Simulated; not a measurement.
**Fixed-spin-moment curve of MnCrAs**

Method: DFT PBE, scalar-relativistic, plane waves, PAW.

```
Mn Cr As
1.0
     3.57799    0.00000    0.00000
     0.00000    3.57799    0.00000
     0.00000    0.00000    6.12627
Mn Cr As
2 2 2
Direct
  0.00000 0.00000 0.00000
  0.50000 0.50000 0.00000
  0.00000 0.50000 0.66529
  0.50000 0.00000 0.33471
  0.00000 0.50000 0.27194
  0.50000 0.00000 0.72806
```

```json
{"plane-wave cutoff": "420 eV", "Γ-centred k-mesh": "10×10×6", "occupation rule": "Gaussian smearing, 0.1 eV"}
```

The total moment of the cell is held at each value, at fixed atoms.

Site moments are spin moments in atom-centred spheres that scale with the neighbour distance.

```tsv
held moment (μB/cell)	E above lowest (meV/atom)	P (GPa)	site moments (μB)
0.00	76.1	-6.0	none over 0.05
2.50	0.0	4.7	Mn -1.21 (×2), Cr +2.27 (×2)
5.00	23.1	-1.0	Mn +1.42 (×2), Cr +1.01 (×2), As -0.05 (×2)
7.50	28.7	4.7	Mn +1.82 (×2), Cr +1.77 (×2), As -0.07 (×2)
10.00	?	?	?
12.50	249.5	25.1	Mn +2.76 (×2), Cr +2.95 (×2), As -0.07 (×2)
15.00	607.3	41.0	Mn +3.31 (×2), Cr +3.28 (×2)
17.50	?	?	?
20.00	?	?	?
```

**Question.** Fill in the withheld rows.

**Answer.** The withheld rows:

```json
{"held moment (μB/cell)": "10.00", "E above lowest (meV/atom)": "98.6", "P (GPa)": "13.3", "site moments (μB)": "Mn +2.23 (×2), Cr +2.45 (×2), As -0.08 (×2)"}
{"held moment (μB/cell)": "17.50", "E above lowest (meV/atom)": "1193.9", "P (GPa)": "59.4", "site moments (μB)": "Mn +3.75 (×2), Cr +3.58 (×2), As +0.13 (×2)"}
{"held moment (μB/cell)": "20.00", "E above lowest (meV/atom)": "2074.7", "P (GPa)": "79.2", "site moments (μB)": "Mn +4.11 (×2), Cr +3.81 (×2), As +0.32 (×2)"}
```

Cost: 9 runs of about 11 core-minutes in all, on Arm Neoverse V2 (shared hosts).